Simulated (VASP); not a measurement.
Crystal: Al3Ir.

```
CELL_PARAMETERS angstrom
4.27013 0.00000 0.00000
-2.13506 3.69804 0.00000
0.00000 0.00000 7.74078
ATOMIC_POSITIONS crystal
Al 0.00000 0.00000 0.25000
Al 0.00000 0.00000 0.75000
Al 0.33333 0.66667 0.57989
Al 0.66667 0.33333 0.07989
Al 0.66667 0.33333 0.42011
Al 0.33333 0.66667 0.92011
Ir 0.33333 0.66667 0.25000
Ir 0.66667 0.33333 0.75000
```

The cell comes from a database or a generator and needn't be the stable form of this composition.

```yaml
Program: VASP 6.6.1
Task: relaxation of cell and atoms
Functional: PBE
Potentials_or_basis: VASP PAW PBE potentials, release 64 (Al, Ir)
Cutoff: 600 eV
k_mesh: 6 × 6 × 2
Occupations: gaussian, width 0.1 eV
Spin: no spin polarisation
```

At the start: pressure 3.1 GPa; volume 15.28 Å³/atom.

Problem. Where does the relaxation end?

Solution. Over 3 steps the energy falls by 2.9 meV/atom and the volume is 15.58 Å³/atom (+2.0 %); space group P6_3/mmc (No. 194, to 0.05 Å).

Step by step:
```
step  energy change (eV)  largest force (eV/Å)  pressure (GPa)  volume (Å³)
   1              0.0000                0.0397            3.11       122.24
   2              0.0078                0.0262           -3.34       127.57
   3             -0.0232                0.0320           -0.01       124.67
```

Final structure:
```yaml
crystal:
  lattice:
    - [4.29884, 0.00000, 0.00000]
    - [-2.14942, 3.72291, 0.00000]
    - [0.00000, 0.00000, 7.78958]
  atoms:
    - { symbol: Al, position: [0.00000, 0.00000, 0.25000] }
    - { symbol: Al, position: [0.00000, 0.00000, 0.75000] }
    - { symbol: Al, position: [0.33333, 0.66667, 0.57978] }
    - { symbol: Al, position: [0.66667, 0.33333, 0.07978] }
    - { symbol: Al, position: [0.66667, 0.33333, 0.42022] }
    - { symbol: Al, position: [0.33333, 0.66667, 0.92022] }
    - { symbol: Ir, position: [0.33333, 0.66667, 0.25000] }
    - { symbol: Ir, position: [0.66667, 0.33333, 0.75000] }
```

Caveat: the k mesh is coarse (spacing up to 0.41 Å⁻¹), so the values aren't converged.

Run time: the PBE cell relaxation behind this (8 atoms in its input) took 2.9 min on one MPI rank of Intel Xeon Platinum 8375C (Ice Lake). The command was `mpirun -np 1 vasp_std > vasp.out`. The host was shared with other jobs, which can slow a run.
